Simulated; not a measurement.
# SnAs: the cell at several levels of theory

Aim: relax the known phase of SnAs (Fm-3m) with 2 atoms a cell with PBE and r2SCAN and see how far the functionals disagree on the cell.

The COD entry's cell or inner coordinates are ideal or old and differ from later refinements, so a difference from it is no clean test against experiment.

The runs shown are made with an electronic-structure code. PAW datasets, plane waves, zero pressure. Calculated at 0 K for a non-magnetic cell.

1 further run of the same task is left out (set aside as unsound or not needed).

**The experiment to reproduce.**

“Electronic Band Structure and Superconducting Properties of SnAs”, 2019, arxiv:1910.07426 reports, for a bulk crystal of SnAs: lattice constant a 5.723 Å.

How close the calculation comes is told below.

### 1 The structure to begin with

The symmetry is Fm-3m (No. 225, cubic); a = 5.681 Å in the conventional setting, 22.92 Å³ an atom. Near Sn stand 6 As at 2.84 Å; near As stand 6 Sn at 2.84 Å.

Structure file:

```
Sn As
1.0
     0.00000    2.84050    2.84050
     2.84050    0.00000    2.84050
     2.84050    2.84050    0.00000
Sn As
1 1
Cartesian
  0.0000 0.0000 0.0000
  2.8405 2.8405 2.8405
```

### 2 Relaxing with PBE

Contents of input.yaml:

```yaml
crystal:
  lattice:
    - [0.0, 2.8405, 2.8405]
    - [2.8405, 0.0, 2.8405]
    - [2.8405, 2.8405, 0.0]
  atoms:
    - { symbol: Sn, position: [0.0, 0.0, 0.0] }
    - { symbol: As, position: [0.5, 0.5, 0.5] }
kpoints:
  mp_grid: { grid: [8, 8, 8] }
hamiltonian:
  xc: pbe
scf:
  occupations: { method: fermi_dirac, width: 0.02 }
relax:
  f_tol: 0.005
  cell: {}
```

Run with:

```sh
$ dft run input.yaml --threads 2 --pin off --max-ram 4608MiB --backend cpu --events-out ev --progress --plain --runs-dir out
```

What it wrote:

```text
Warning: RAYON_NUM_THREADS=2 ignored (pool sized by the plan → 2); use --threads N
Engine: dft, aarch64-unknown-linux-gnu
Pseudopotentials: kind: paw
Pseudopotential: Sn, paw, valence charge 14, recommended cutoff 420 eV (normal), Sn.paw
Pseudopotential: As, paw, valence charge 15, recommended cutoff 420 eV (normal), As.paw
Functional definition: PBE
  parameter kappa = 0.804
  parameter beta = 0.06672455060314922
  exchange = pbe_x(kappa = kappa, mu = beta*pi^2/3)
  correlation = pbe_c(beta = beta)
Crystal: 2 atoms, lattice volume = 45.837 Å³
Basis set: ecut = 420 eV, 893 PW (Γ), exchange–correlation on 54×54×54 points (8 copies of the dense FFT grid, shifted against one another)
Bands: 19, of which v1, the nominal top of the filled ones, is band 15 counted from 1 (14 counted from 0)
Symmetry: 48 space group operations
Space group: Fm-3m (ITA 225), of the structure as read, at distance tolerance 3.6e-5 Å
k-points: 29 of 512
Non-local potential: Sn, projectors of the file, l = 0: 2, l = 1: 2, l = 2: 2, l = 3: 2
Non-local potential: As, projectors of the file, l = 0: 2, l = 1: 2, l = 2: 3, l = 3: 1
PAW form: soft (Blöchl's): semilocal exchange-correlation on the pseudo side does not see the compensation charge
PAW one-centre angular grid: Sn, 590 points (default); XC on 64 Gauss nodes
PAW one-centre angular grid: As, 590 points (default); XC on 64 Gauss nodes
Initial density: superposition of atomic densities (neutral atoms: chi_scale 0, normalization atom), corrected by the library's trained network
Initial wavefunctions: pseudopotential atomic-orbital guess
Functional: x = pbe(κ = 0.804, μ = 0.2195149727645171), c = pbe(β = 0.06672455060314922)
SCF iter   1: F=—  HF=-10880.389547 eV  |F-HF|=—  |Δ(HF+E_count)|=         —  Δρ=9.36e-4  dr2=2.67e-4  ethr=1.77e-3  ⟨swp⟩=6.1  Hψ=2741  notcnv=0
preconditioner: auto → Kerker (q_TF=auto, 2.528 Å⁻¹)  [metal: Δε(μ)=0.008 eV  Ē_g=18.514 eV  σ=0.020 eV  W_gap=0.10  n_scr=14 (ndim 8)  ℏωp=23.9 eV  f_vac=0.000  D(μ)=2.49/eV (n_scr^D=26)]
SCF iter   2: F=—  HF=-10880.388818 eV  |F-HF|=—  |Δ(HF+E_count)|=   7.29e-4  Δρ=4.07e-4  dr2=8.34e-5  ethr=9.20e-7  ⟨swp⟩=2.2  Hψ=1092  notcnv=0  defer=1
SCF iter   3: F=—  HF=-10880.388827 eV  |F-HF|=—  |Δ(HF+E_count)|=   9.42e-6  Δρ=2.29e-4  dr2=2.77e-5  ethr=2.87e-7  ⟨swp⟩=2.1  Hψ=790  notcnv=0  defer=1
SCF iter   4: F=—  HF=-10880.388842 eV  |F-HF|=—  |Δ(HF+E_count)|=   1.48e-5  Δρ=1.26e-4  dr2=7.89e-6  ethr=9.54e-8  ⟨swp⟩=3.0  Hψ=968  notcnv=0  defer=2
SCF iter   5: F=—  HF=-10880.388845 eV  |F-HF|=—  |Δ(HF+E_count)|=   3.48e-6  Δρ=6.69e-5  dr2=1.29e-6  ethr=2.72e-8  ⟨swp⟩=2.0  Hψ=962  notcnv=0  defer=2
SCF iter   6: F=—  HF=-10880.388846 eV  |F-HF|=—  |Δ(HF+E_count)|=   1.13e-7  Δρ=2.71e-5  dr2=2.04e-7  ethr=4.44e-9  ⟨swp⟩=2.2  Hψ=884  notcnv=0  defer=2
SCF iter   7: F=-10880.388846 eV  HF=-10880.388846 eV  |F-HF|=1.05e-9  |Δ(HF+E_count)|=   3.59e-8  Δρ=2.90e-6  dr2=3.13e-9  ethr=3.45e-10  ⟨swp⟩=4.7  Hψ=1810  notcnv=0
SCF 1 converged in 7 iterations: F = -10880.388846 eV  dr2 = 3.13e-9
relax step   1: F+E_penalty+E_count = -10880.38884557 eV  Δ(F+E_penalty+E_count) = +0.000e0 eV  max|allowed force component| = 1.364e-30 eV/Å  Δτ_max = 0.0000 Å  P = +4.870 GPa  Ω = 45.837 Å³  (7 SCF iters, dr2 threshold 1.00e-7 eV, accepted)
Crystal: 2 atoms, lattice volume = 51.957 Å³
Basis set: ecut = 420 eV, 965 PW (Γ), exchange–correlation on 54×54×54 points (8 copies of the dense FFT grid, shifted against one another)
Initial density: handed on by an earlier stage of this run
Initial wavefunctions: those handed on with the density
iter 1 solved again at ethr=1.80e-5 eV; its pass at ethr=3.10e-3 eV (dr2=5.23e-3 eV) is discarded
SCF iter   1: F=—  HF=-10880.399550 eV  |F-HF|=—  |Δ(HF+E_count)|=         —  Δρ=3.08e-3  dr2=5.20e-3  ethr=1.80e-5  ⟨swp⟩=1.7  Hψ=3855  notcnv=0
preconditioner: auto → LDOS  [insulator: Δε(μ)=0.136 eV  Ē_g=17.954 eV  σ=0.020 eV  W_gap=0.56  n_scr=14 (ndim 8)  ℏωp=22.5 eV  f_vac=0.011  D(μ)=1.99/eV (n_scr^D=14)  ε∞_Penn≈2.6  β→1.0]
SCF iter   2: F=—  HF=-10880.400989 eV  |F-HF|=—  |Δ(HF+E_count)|=   1.44e-3  Δρ=9.18e-4  dr2=6.82e-4  ethr=1.79e-5  ⟨swp⟩=2.6  Hψ=882  notcnv=0
preconditioner: auto → none  [insulator: Δε(μ)=0.136 eV  Ē_g=17.965 eV  σ=0.020 eV  W_gap=0.56  n_scr=14 (ndim 8)  ℏωp=22.5 eV  f_vac=0.007  D(μ)=2.00/eV (n_scr^D=14)  ε∞_Penn≈2.6  β→0.5]
SCF iter   3: F=—  HF=-10880.401246 eV  |F-HF|=—  |Δ(HF+E_count)|=   2.57e-4  Δρ=3.70e-4  dr2=1.18e-4  ethr=2.35e-6  ⟨swp⟩=2.0  Hψ=1102  notcnv=0
SCF iter   4: F=—  HF=-10880.401216 eV  |F-HF|=—  |Δ(HF+E_count)|=   3.00e-5  Δρ=1.28e-4  dr2=6.07e-6  ethr=4.06e-7  ⟨swp⟩=2.9  Hψ=919  notcnv=0
SCF iter   5: F=—  HF=-10880.401223 eV  |F-HF|=—  |Δ(HF+E_count)|=   6.60e-6  Δρ=2.34e-5  dr2=2.28e-7  ethr=2.09e-8  ⟨swp⟩=2.0  Hψ=938  notcnv=0
SCF iter   6: F=-10880.401223 eV  HF=-10880.401223 eV  |F-HF|=3.89e-9  |Δ(HF+E_count)|=   1.01e-7  Δρ=3.19e-6  dr2=2.37e-9  ethr=6.90e-10  ⟨swp⟩=4.4  Hψ=1941  notcnv=0
SCF 2 converged in 6 iterations: F = -10880.401223 eV  dr2 = 2.37e-9
relax step   2: F+E_penalty+E_count = -10880.40122294 eV  Δ(F+E_penalty+E_count) = -1.238e-2 eV  max|allowed force component| = 1.512e-30 eV/Å  Δτ_max = 0.0000 Å  P = -3.273 GPa  Ω = 51.957 Å³  energy of the carried Pulay correction = -1.482e-3 eV  (6 SCF iters, dr2 threshold 2.00e-7 eV, accepted)
Crystal: 2 atoms, lattice volume = 49.311 Å³
Basis set: ecut = 420 eV, 941 PW (Γ), exchange–correlation on 54×54×54 points (8 copies of the dense FFT grid, shifted against one another)
iter 1 solved again at ethr=2.93e-6 eV; its pass at ethr=3.10e-3 eV (dr2=8.51e-4 eV) is discarded
SCF iter   1: F=—  HF=-10880.433307 eV  |F-HF|=—  |Δ(HF+E_count)|=         —  Δρ=1.25e-3  dr2=8.31e-4  ethr=2.93e-6  ⟨swp⟩=2.0  Hψ=3671  notcnv=0
preconditioner: auto → none  [insulator: Δε(μ)=0.137 eV  Ē_g=18.184 eV  σ=0.020 eV  W_gap=0.55  n_scr=14 (ndim 8)  ℏωp=23.0 eV  f_vac=0.000  D(μ)=1.98/eV (n_scr^D=14)  ε∞_Penn≈2.6]
SCF iter   2: F=—  HF=-10880.433381 eV  |F-HF|=—  |Δ(HF+E_count)|=   7.39e-5  Δρ=6.36e-4  dr2=2.17e-4  ethr=2.87e-6  ⟨swp⟩=1.0  Hψ=551  notcnv=0
SCF iter   3: F=—  HF=-10880.433434 eV  |F-HF|=—  |Δ(HF+E_count)|=   5.33e-5  Δρ=5.97e-5  dr2=7.90e-7  ethr=7.49e-7  ⟨swp⟩=2.0  Hψ=679  notcnv=0
SCF iter   4: F=—  HF=-10880.433439 eV  |F-HF|=—  |Δ(HF+E_count)|=   4.58e-6  Δρ=2.66e-5  dr2=1.83e-7  ethr=2.72e-9  ⟨swp⟩=2.0  Hψ=973  notcnv=0
iter 5 did not close the SCF: its close was put off for the readings that it lacked (scf_convergence_deferred on its scf_iter line)
SCF iter   5: F=-10880.433439 eV  HF=-10880.433439 eV  |F-HF|=3.26e-8  |Δ(HF+E_count)|=   1.33e-7  Δρ=5.57e-6  dr2=2.74e-8  ethr=6.33e-10  ⟨swp⟩=2.0  Hψ=973  notcnv=0
SCF iter   6: F=-10880.433439 eV  HF=-10880.433439 eV  |F-HF|=2.15e-9  |Δ(HF+E_count)|=   1.24e-8  Δρ=2.03e-6  dr2=2.42e-9  ethr=9.45e-11  ⟨swp⟩=2.0  Hψ=1936  notcnv=0
SCF 3 converged in 6 iterations: F = -10880.433439 eV  dr2 = 2.42e-9
relax step   3: F+E_penalty+E_count = -10880.43343908 eV  Δ(F+E_penalty+E_count) = -3.222e-2 eV  max|allowed force component| = 1.972e-30 eV/Å  Δτ_max = 0.0000 Å  P = -0.405 GPa  Ω = 49.311 Å³  energy of the carried Pulay correction = -8.644e-4 eV  (6 SCF iters, dr2 threshold 2.00e-7 eV, accepted)
Crystal: 2 atoms, lattice volume = 48.959 Å³
iter 1 solved again at ethr=1.38e-7 eV; its pass at ethr=3.10e-3 eV (dr2=4.00e-5 eV) is discarded
SCF iter   1: F=—  HF=-10880.433912 eV  |F-HF|=—  |Δ(HF+E_count)|=         —  Δρ=1.81e-4  dr2=1.76e-5  ethr=1.38e-7  ⟨swp⟩=3.0  Hψ=3302  notcnv=0
preconditioner: auto → none  [insulator: Δε(μ)=0.136 eV  Ē_g=18.217 eV  σ=0.020 eV  W_gap=0.55  n_scr=14 (ndim 8)  ℏωp=23.1 eV  f_vac=0.000  D(μ)=1.97/eV (n_scr^D=14)  ε∞_Penn≈2.6]
SCF iter   2: F=—  HF=-10880.433917 eV  |F-HF|=—  |Δ(HF+E_count)|=   5.43e-6  Δρ=9.16e-5  dr2=4.57e-6  ethr=6.08e-8  ⟨swp⟩=1.0  Hψ=551  notcnv=0
iter 3 did not close the SCF: its close was put off for the readings that it lacked (scf_convergence_deferred on its scf_iter line)
SCF iter   3: F=-10880.433918 eV  HF=-10880.433918 eV  |F-HF|=1.17e-7  |Δ(HF+E_count)|=   1.14e-6  Δρ=1.00e-5  dr2=2.52e-8  ethr=1.58e-8  ⟨swp⟩=2.0  Hψ=678  notcnv=0
iter 4 did not close the SCF: its close was put off for the readings that it lacked (scf_convergence_deferred on its scf_iter line)
SCF iter   4: F=-10880.433918 eV  HF=-10880.433918 eV  |F-HF|=2.39e-9  |Δ(HF+E_count)|=   4.61e-8  Δρ=4.31e-6  dr2=4.43e-9  ethr=8.70e-11  ⟨swp⟩=2.0  Hψ=973  notcnv=0
iter 5 did not close the SCF: its close was put off for the readings that it lacked (scf_convergence_deferred on its scf_iter line)
SCF iter   5: F=-10880.433918 eV  HF=-10880.433918 eV  |F-HF|=3.15e-10  |Δ(HF+E_count)|=   3.78e-9  Δρ=6.15e-7  dr2=3.86e-10  ethr=1.53e-11  ⟨swp⟩=2.2  Hψ=713  notcnv=0
SCF iter   6: F=-10880.433918 eV  HF=-10880.433918 eV  |F-HF|=1.27e-11  |Δ(HF+E_count)|=  7.64e-11  Δρ=1.96e-7  dr2=2.07e-11  ethr=1.33e-12  ⟨swp⟩=1.0  Hψ=1642  notcnv=0
SCF 4 converged in 6 iterations: F = -10880.433918 eV  dr2 = 2.07e-11
relax step   4: F+E_penalty+E_count = -10880.43391808 eV  Δ(F+E_penalty+E_count) = -4.790e-4 eV  max|allowed force component| = 9.861e-31 eV/Å  Δτ_max = 0.0000 Å  P = +0.048 GPa  Ω = 48.959 Å³  energy of the carried Pulay correction = -7.798e-4 eV  (6 SCF iters, dr2 threshold 2.00e-7 eV, accepted)
Basis set: ecut = 420 eV, 941 PW (Γ), exchange–correlation on 60×60×60 points (8 copies of the dense FFT grid, shifted against one another)
Initial wavefunctions: pseudopotential atomic-orbital guess (no wavefunctions were taken with the density)
iter 1 solved again at ethr=7.15e-8 eV; its pass at ethr=3.10e-3 eV (dr2=2.07e-5 eV) is discarded
SCF iter   1: F=—  HF=-10880.434670 eV  |F-HF|=—  |Δ(HF+E_count)|=         —  Δρ=7.03e-5  dr2=3.37e-7  ethr=7.15e-8  ⟨swp⟩=3.0  Hψ=4110  notcnv=0
SCF iter   2: F=—  HF=-10880.434675 eV  |F-HF|=—  |Δ(HF+E_count)|=   4.90e-6  Δρ=3.48e-5  dr2=1.02e-7  ethr=1.16e-9  ⟨swp⟩=2.0  Hψ=972  notcnv=0
SCF iter   3: F=—  HF=-10880.434676 eV  |F-HF|=—  |Δ(HF+E_count)|=   1.21e-6  Δρ=9.95e-6  dr2=6.80e-9  ethr=3.51e-10  ⟨swp⟩=2.0  Hψ=682  notcnv=0
SCF iter   4: F=—  HF=-10880.434677 eV  |F-HF|=—  |Δ(HF+E_count)|=   1.10e-7  Δρ=1.05e-6  dr2=2.17e-10  ethr=2.34e-11  ⟨swp⟩=2.0  Hψ=973  notcnv=0
iter 5 did not close the SCF: its close was put off for the readings that it lacked (scf_convergence_deferred on its scf_iter line)
SCF iter   5: F=-10880.434677 eV  HF=-10880.434677 eV  |F-HF|=1.27e-11  |Δ(HF+E_count)|=  3.77e-10  Δρ=2.16e-7  dr2=1.24e-11  ethr=1.00e-12  ⟨swp⟩=2.0  Hψ=949  notcnv=0
SCF iter   6: F=-10880.434677 eV  HF=-10880.434677 eV  |F-HF|=1.82e-12  |Δ(HF+E_count)|=  1.09e-11  Δρ=2.12e-8  dr2=1.83e-13  ethr=1.00e-12  ⟨swp⟩=4.4  Hψ=2319  notcnv=0
SCF 5 converged in 6 iterations: F = -10880.434677 eV  dr2 = 1.83e-13
relax step   5: F+E_penalty+E_count = -10880.43467661 eV  Δ(F+E_penalty+E_count) = -7.585e-4 eV  max|allowed force component| = 1.446e-30 eV/Å  Δτ_max = 0.0000 Å  P = +0.046 GPa  Ω = 48.959 Å³  stress off target by 4.59e-2 GPa  SCF on the basis re-selected at this cell (its energy is not comparable with the rows above)  (6 SCF iters)
basis re-selected at this cell: Δ(F+E_penalty+E_count) = -7.585e-4 eV, ΔP = -0.002 GPa vs the last step (what re-selecting the basis moved, of the pressure what is left beyond the Pulay correction that the steps carried, after the strain that the cell walked since its last selection, with what the two solves' SCF thresholds leave and, on support functions, any second-order correction that the steps lacked; it is no measure of the basis error at this ecutwfc). The dense FFT grid was sized anew with the basis: this SCF ran on 30×30×30 points, the steps before it on 27×27×27, so part of this shift can come from that change (see relax.cell in the input reference). This SCF's stress stands 4.59e-2 GPa from its target on what of the cell is left free (relax.cell.stress_tol is 5.00e-2 GPa) and its largest allowed force component is 1.45e-30 eV/Å (relax.f_tol is 5.00e-3 eV/Å): within both
SCF converged after 6 iterations
Free energy (F): -10880.434677 eV
Harris-Foulkes:  -10880.434677 eV  (|F-HF|=1.82e-12)
Internal energy: -10880.432374 eV  (E = F + TS)
E sigma→0 (E₀):  -10880.433525 eV
Entropy (-TS):   -0.002303 eV (-1.151 meV/atom)
Fermi energy:    10.311294 eV
--- Per-component energies (eV) ---
  E_band       = -315.182883
  E_kinetic    = 288.830692
  E_local      = -2542.434048  (includes V_loc(G=0)·N_el)
  E_nonlocal   = -703.013999
  E_hartree    = 1469.690068
  E_xc         = -461.596706
  E_vxc        = -175.054015  (∫ρ·V_xc dr)
  E_paw        = -5971.331250  (= ΣΔE_a)
  E_vpaw       = -122.891652  (= ΣTr[D̂ρ^β])
  E_aug_tail   = 0.000010  (compensation charges beyond the density's cutoff)
  E_ewald      = -2960.577140
  E_smearing   = -0.002303  (= −TS)
  E_closure    = 0.000000  (closes the sum)
  Σ components = -10880.434677   (vs F -10880.434677, Δ=0.00e0)
--- Forces (eV/Å), atoms counted from 1 ---
  atom   1  Sn    -0.00000000     0.00000000    -0.00000000
  atom   2  As     0.00000000     0.00000000     0.00000000
  max |Σ_I F_I| component: 1.51e-30 eV/Å
--- Stress (GPa, compression-positive) ---
        0.045882      -0.000000      -0.000000
       -0.000000       0.045882       0.000000
       -0.000000      -0.000000       0.045882
  P = ⅓ Tr σ = 0.0459 GPa (0.459 kbar)
--- Relaxed structure (4 steps of the walk, 4 accepted, 1 SCFs on fresh bases) ---
  F+E_penalty+E_count = -10880.43467661 eV   max|allowed force component| = 1.446e-30 eV/Å   (the final SCF, on the basis selected at the relaxed cell)
  cell:  # Å, volume = 48.9590 Å³
    - [-3.311991821382132e-34, 2.903582994872489, 2.903582994872489]
    - [2.903582994872489, 7.388289447698604e-34, 2.903582994872489]
    - [2.903582994872489, 2.903582994872489, -7.6430580493433856e-34]
  atoms:
    - { symbol: Sn, position: [-2.542593660077518e-35, 2.5425936600774773e-35, 1.977572846726738e-35] }
    - { symbol: As, position: [0.5, 0.5, 0.5] }
```

Run time: 4 s. Hardware: 2 threads of Arm Neoverse V2, shared host; peak memory 0.33 GiB.

The path of the relaxation:

| step | energy change (meV/atom) | largest force (eV/Å) | pressure (GPa) | volume (Å³/atom) |
| --- | --- | --- | --- | --- |
| 1 | 0.0 | 0.0000 | 4.87 | 22.918 |
| 2 | -6.2 | 0.0000 | -3.27 | 25.978 |
| 3 | -22.3 | 0.0000 | -0.40 | 24.655 |
| 4 | -22.5 | 0.0000 | 0.05 | 24.480 |
| 5 | -22.9 | 0.0000 | 0.05 | 24.480 |

Step 5 solves the same cell on a plane-wave basis chosen anew, so the energy can jump there without a move.

The table lists every geometry solved, with passes on a fresh basis, whose energies don't compare exactly with the rows above.

```
                       before   after   change
                a (Å)   5.681   5.807  +2.22 %
     volume (Å³/atom)  22.918  24.480  +6.81 %
shortest distance (Å)   2.841   2.904  +2.22 %
          space group   Fm-3m   Fm-3m     same
```

(Part 1 of 2 ends here.)
